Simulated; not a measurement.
# Rb$_{2}$ZnF$_{4}$: zone-centre modes

Computed with DFT PBEsol, scalar-relativistic, plane waves, PAW. Settings: plane waves to 420 eV, k-mesh 8×8×8 (Γ-centred), Gaussian smearing 0.05 eV. No spin polarisation.

The starting cell (relaxed at this level; it needn't be the usual structure):

```yaml
crystal:
  lattice:
    - [-2.06927, 2.06927, 6.79250]
    - [2.06927, -2.06927, 6.79250]
    - [2.06927, 2.06927, -6.79250]
  atoms:
    - { symbol: Rb, position: [0.35471, 0.35471, 0.00000] }
    - { symbol: Rb, position: [0.64529, 0.64529, 0.00000] }
    - { symbol: Zn, position: [0.00000, 0.00000, 0.00000] }
    - { symbol: F, position: [0.14771, 0.14771, 0.00000] }
    - { symbol: F, position: [0.85229, 0.85229, 0.00000] }
    - { symbol: F, position: [0.50000, 0.00000, 0.50000] }
    - { symbol: F, position: [0.00000, 0.50000, 0.50000] }
```

Harmonic modes by finite displacements of 0.02 Å, without the LO–TO term.

**Question.** At this geometry, is the structure stable against these modes?

**Answer.** Yes: no mode is imaginary beyond 10 cm⁻¹, and only the three translations lie near zero.

**Question.** List the wavenumbers in cm⁻¹.

**Answer.** 0, 0, 0, 75, 75, 105, 105, 117, 125, 155, 155, 161, 161, 185, 185, 185, 253, 339, 350, 360, 360.

Cost: 1 run of about 7.5 core-minutes, on Arm Neoverse V1 (shared hosts).